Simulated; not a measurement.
# CsI: the band gap up the ladder of functionals

An exercise on one series of results from a longer session: the logs are not shown, and one member is left open.

Code: an electronic-structure code. PAW datasets, plane waves. Computed at 0 K without zero-point motion; spin polarisation is off.

### The system as given

The cell was relaxed beforehand with r2SCAN.

It is cubic, Fm-3m (No. 225); a = 7.786 Å in the conventional setting, 58.99 Å³ an atom. Around Cs lie 6 I at 3.89 Å; around I lie 6 Cs at 3.89 Å.

As a file:

```
Cs I
1.0
    11.01142    0.00000    0.00000
     0.00000    5.50490    0.00000
     0.00000    0.00000    7.78587
Cs I
4 4
Direct
  0.12504 0.25000 0.24999
  0.62504 0.25000 0.25001
  0.87496 0.75000 0.75001
  0.37496 0.75000 0.74999
  0.12496 0.25000 0.74999
  0.62496 0.25000 0.75001
  0.87504 0.75000 0.25001
  0.37504 0.75000 0.24999
```

Set-up of the first run:

The input, input.yaml:

```yaml
crystal:
  lattice:
    - [11.0114166436, 0.0, 0.0]
    - [0.0, 5.5048992757, 0.0]
    - [0.0, 0.0, 7.7858747398]
  atoms:
    - { symbol: Cs, position: [0.1250370757, 0.25, 0.2499948467] }
    - { symbol: Cs, position: [0.6250370757, 0.25, 0.2500051533] }
    - { symbol: Cs, position: [0.8749629243, 0.75, 0.7500051533] }
    - { symbol: Cs, position: [0.3749629243, 0.75, 0.7499948467] }
    - { symbol: I, position: [0.1249569169, 0.25, 0.7499870627] }
    - { symbol: I, position: [0.6249569169, 0.25, 0.7500129373] }
    - { symbol: I, position: [0.8750430831, 0.75, 0.2500129373] }
    - { symbol: I, position: [0.3750430831, 0.75, 0.2499870627] }
kpoints:
  mp_grid: { grid: [2, 6, 4] }
  band_path:
    path:
      - [[0.0, 0.0, 0.0], [7.728072662403e-34, -0.5, 1.438986079099e-18], [1.342544696928e-33, -0.5, -0.5], [5.69737430688e-34, -5.926606346875e-35, -0.5], [0.0, 0.0, 0.0], [1.0, 3.119704585694e-50, 5.829121880906e-50], [1.0, -0.5, 1.438986079099e-18], [1.0, -0.5, -0.5], [1.0, 2.03819067084e-36, -0.5], [1.0, 3.119704585694e-50, 5.829121880906e-50]]
      - [[7.728072662403e-34, -0.5, 1.438986079099e-18], [1.0, -0.5, 1.438986079099e-18]]
      - [[5.69737430688e-34, -5.926606346875e-35, -0.5], [1.0, 2.03819067084e-36, -0.5]]
      - [[1.342544696928e-33, -0.5, -0.5], [1.0, -0.5, -0.5]]
    npoints: 10
hamiltonian:
  xc: pbe
scf:
  occupations: { method: fermi_dirac, width: 0.02 }
  n_extra_bands: 6
output:
  forces: true
  stress: true
  eigenvalues: true
```

The run is started by

```bash
$ dft run input.yaml --threads 4 --pin off --max-ram 5529MiB --backend cpu --events-out ev --progress --plain --runs-dir out
```

Among the steps run: Band structure with PBE; r2SCAN at the same geometry; Single point with HSE06; Single point with PBE+SOC; PBE0 at the same geometry.

One of the session's tables, all rows but one given; the rest of the session is left out.

```
  level  gap (eV)
    PBE      3.93
 r2SCAN         ?
  HSE06      4.89
PBE+SOC      3.61
   PBE0      5.59
```

Q: Estimate the row for r2SCAN from the others.

As computed: gap (eV): 4.48. In the column «gap (eV)» it lies between PBE (3.93) and HSE06 (4.89).

Meshes: PBE 2×6×4, r2SCAN 2×6×4, HSE06 2×4×2, PBE+SOC 2×6×4, PBE0 2×4×2

Against HSE06, PBE is short by 0.96 eV, at 80 % of it, and r2SCAN 92 %. PBE0 lies 0.70 eV above HSE06, which differs from it by screening the long-range exchange.

Caveats from the session: Warnings in the runs' records: stress exchange threshold loose, stress scf threshold loose.

Run times: 5 timed runs behind this (inputs of 8 atoms) took 29 s to 6 min of wall time each (median 2.9 min), on 4 threads of Arm Neoverse V2. For example: PBE band structure, 29 s; r2SCAN single point, 29 s; PBE0 single point, 5.8 min; HSE06 single point, 6 min. The times give a sense of scale, and aren't a controlled comparison. The hosts were shared, and the program was a development build.
